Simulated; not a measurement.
CuO:

```
Cu O
1.0
     2.34185   -1.71130    0.00000
    -1.49182   -1.71130   -5.05787
     2.34185    5.13390    0.00000
Cu O
4 4
Direct
  0.32133 0.95658 0.29054
  0.67867 0.04342 0.70946
  0.32256 0.52186 0.68365
  0.67744 0.47814 0.31635
  0.41767 0.70732 0.00990
  0.41393 0.79268 0.65850
  0.22494 0.34817 0.07342
  0.94346 0.15183 0.25818
```

- Program: an electronic-structure code
- Task: relaxation of cell and atoms
- Functional: RPBE
- Dispersion: D3(BJ)
- Potentials or basis: built-in PAW
- Cutoff: 420 eV (not typed: the program's choice for these potentials)
- k mesh: 9 × 5 × 5
- Occupations: fermi-dirac, width 0.05 eV
- Spin: no spin polarisation

At the start: volume 10.13 Å³/atom.

**Question.** Where does the relaxation end?

**Answer.** It ends after 22 steps and the volume is 8.83 Å³/atom (-12.9 %); space group C2/c (No. 15, to 0.05 Å).

The path:
| step | energy change (eV) | largest force (eV/Å) | volume (Å³) |
| --- | --- | --- | --- |
| 1 | 0.0000 | 16.6484 | 81.08 |
| 2 | -3.4626 | 8.8715 | 80.74 |
| 3 | -6.2255 | 2.7175 | 78.49 |
| 4 | -7.5181 | 1.6231 | 78.54 |
| 5 | -8.5148 | 2.2025 | 78.13 |
| 6 | -9.2706 | 2.8811 | 77.49 |
| 7 | -10.7098 | 1.9505 | 74.74 |
| 8 | -11.5359 | 1.1669 | 72.37 |
| 9 | -11.9604 | 0.4684 | 71.63 |
| 10 | -12.0751 | 0.0544 | 71.75 |
| 11 | -12.0827 | 0.1016 | 70.47 |
| 12 | -12.0895 | 0.0689 | 70.61 |
| 13 | -12.0896 | 0.0046 | 71.04 |
| 14 | -12.0896 | 0.0060 | 71.04 |
| 15 | -12.0895 | 0.0026 | 71.05 |
| 16 | -12.0776 | 0.0032 | 71.05 |
| 17 | -12.0810 | 0.0102 | 70.69 |
| 18 | -12.0811 | 0.0065 | 70.69 |
| 19 | -12.0811 | 0.0070 | 70.68 |
| 20 | -12.0797 | 0.0070 | 70.68 |
| 21 | -12.0800 | 0.0006 | 70.62 |
| 22 | -12.0798 | 0.0007 | 70.62 |

Final structure:
```cif
data_structure
_symmetry_space_group_name_H-M 'P 1'
_symmetry_Int_Tables_number 1
_cell_length_a 2.8584
_cell_length_b 5.1635
_cell_length_c 5.1284
_cell_angle_alpha 110.713
_cell_angle_beta 93.386
_cell_angle_gamma 90.865
_cell_volume 70.62
loop_
_atom_site_label
_atom_site_type_symbol
_atom_site_fract_x
_atom_site_fract_y
_atom_site_fract_z
_atom_site_occupancy
Cu1 Cu 0.25000 0.00000 0.25000 1
Cu2 Cu 0.75000 0.00000 0.75000 1
Cu3 Cu 0.25000 0.50000 0.75000 1
Cu4 Cu 0.75000 0.50000 0.25000 1
O1 O 0.70604 0.75003 0.04546 1
O2 O 0.20604 0.75003 0.54546 1
O3 O 0.29396 0.24997 0.95454 1
O4 O 0.79395 0.24997 0.45455 1
```

Caveat: the plane-wave basis is chosen anew once the cell has moved, so the energies of steps on either side of that aren't comparable; the pressure holds a Pulay correction of +0.7 GPa for the finite cutoff; the volume moved by -13 % from the deposited cell, more than functionals usually miss; the run has no spin polarisation; pairwise dispersion overbinds metals, which lowers pressure and volume; the PAW data sets come from PBE, with cores solved anew for the run's functional, which leaves a small shift of forces and pressure.

The RPBE+D3(BJ) cell relaxation behind this (8 atoms in its input) took 5.1 min (wall time) on 4 threads of Arm Neoverse V2, with a peak memory of 0.7 GiB. Command: `dft run input.yaml --threads 4 --pin off --max-ram 11264MiB --backend cpu --events-out ev --progress --plain --runs-dir out`. The host was shared, and the program was a development build.
